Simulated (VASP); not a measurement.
## AgI (Iodargyrite) under changes of volume

One of the cells (34.988 Å³/atom); the others are scaled copies at fixed shape and fractional positions:

```
I Ag
1.0
     4.62040    0.00000    0.00000
    -2.31020    4.00138    0.00000
     0.00000    0.00000    7.56980
I Ag
2 2
Direct
  0.33333 0.66667 0.50000
  0.66667 0.33333 0.00000
  0.33333 0.66667 0.13000
  0.66667 0.33333 0.63000
```

```yaml
Program: VASP 6.6.1
Functional: PBE
Potentials_or_basis: VASP PAW PBE potentials, release 64 (I, Ag)
Cutoff: 520 eV
k_mesh: 7 × 7 × 4
Occupations: fermi-dirac, width 0.05 eV
Spin: no spin polarisation
```

| volume (Å³/atom) | energy over the lowest point (meV/atom) | pressure (GPa) | largest force (eV/Å) |
| --- | --- | --- | --- |
| 32.243 | ? | ? | ? |
| 32.929 | 32.58 | 3.3 | 0.095 |
| 33.616 | 20.01 | 2.5 | 0.088 |
| 34.988 | 4.65 | 1.1 | 0.075 |
| 35.674 | 1.14 | 0.5 | 0.069 |
| 36.360 | 0.00 | 0.0 | 0.064 |

What does the run at 32.243 Å³/atom give?

Energy over the lowest point 48.97 meV/atom; pressure 4.3 GPa; largest force 0.104 eV/Å.

Worked out: A Birch-Murnaghan fit of order 3 (a polynomial in V^(-2/3)) to the other rows has its minimum at 36.37 Å³/atom, just outside them, with B0 = V·E''(V) = 26 GPa and B' = 5.2 at fixed shape and positions, which overstates the stiffness. It gives 48.93 meV/atom at 32.243 Å³/atom, against the run's 48.97, and -dE/dV = 4.3 GPa, against 4.3.

Energies are extrapolated to zero smearing.

Time and hardware: 6 timed runs behind this (PBE equation of state; inputs of 4 atoms) took 53 to 57 s of wall time each (median 56 s), on one MPI rank of AMD EPYC 9R45 (Zen 5). Launch command: `mpirun -np 1 vasp_std > vasp.out`. The hosts were shared with other jobs.
